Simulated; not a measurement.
# WSe2: estimating a missing relative

All numbers below come from DFT PBE, scalar-relativistic, plane waves, PAW. Settings: 420 eV cutoff, 12×12×2 k-mesh, Gaussian smearing of 0.02 eV, no spin polarisation.

Starting point, cell and atoms relaxed:

```cif
data_structure
_symmetry_space_group_name_H-M 'P6_3/mmc'
_symmetry_Int_Tables_number 194
_cell_length_a 3.3210
_cell_length_b 3.3210
_cell_length_c 15.0438
_cell_angle_alpha 90.000
_cell_angle_beta 90.000
_cell_angle_gamma 120.000
_cell_volume 143.69
loop_
_atom_site_label
_atom_site_type_symbol
_atom_site_symmetry_multiplicity
_atom_site_Wyckoff_symbol
_atom_site_fract_x
_atom_site_fract_y
_atom_site_fract_z
_atom_site_occupancy
W1 W 2 c 0.66667 0.33333 0.75000 1
Se1 Se 4 f 0.33333 0.66667 0.86154 1
```

The W site (2 of 6 atoms in the primitive cell) was filled with other elements, and cell and atoms were relaxed; all kept the space group, which the relaxation cannot lower (axis ratios that it leaves free still change). L is the cube root of the primitive cell's volume, r the tabulated covalent radius (Cordero; sp³ for C, low spin for Mn, Fe and Co). The settings named are the parent's; mesh and smearing follow each cell, and collinear spin was used with V only.

Spin-orbit coupling is left out, which matters for the bands and energies of heavy elements.

```csv
element,r (Å),V (Å³/atom),L (Å),gap (eV),ΔH_f (eV/atom)
V,1.53,23.43,5.200,metal,-0.714
W,1.62,23.95,5.238,1.45,-0.561
Ta,1.70,24.99,5.313,metal,-0.821
```

Energies of formation count from the elements' standard states in the same functional (gases as molecules, bromine and mercury as crystals, carbon as graphite, phosphorus as black phosphorus), at zero temperature and without zero-point motion.

Gaps are Kohn–Sham gaps over the whole zone.

Estimate the volume per atom with Mo (r = 1.54 Å) from a straight line of L against r. How good is the estimate?

Least squares gives L = 4.185 + 0.659 r (Å), with an rms miss of 0.010 Å, so L = 5.200 Å and V = L³/6 = 23.43 Å³/atom. The calculation gives 24.11 Å³/atom: the estimate is off by -2.8 % (0.050 Å in L), more than the line's rms miss. One radius scale is a crude guide here: covalent radii are averages over molecular and coordination compounds and ignore charge transfer, moments and the kind of bonding, which can differ among these elements. Mo shares its group with W, so it has as many valence electrons, though the shells beneath differ.

And its gap and formation energy?

MoSe2 is gapped by 1.42 eV, with ΔH_f = -0.684 eV/atom, within the range of this series. A negative value alone doesn't make it stable against other structures or compounds.

Run times: 14 of the runs behind this took 3.3 s to 2.6 min of wall time each (median 20 s), on 1 to 10 threads of various Arm Neoverse and Intel Xeon processors (where recorded). Launch command of the longest: `dft run input.yaml --threads 1 --pin off --max-ram 2560MiB --backend cpu --events-out ev --progress --plain --runs-dir out`. Some hosts were shared, so the times are rough. The program was a development build.
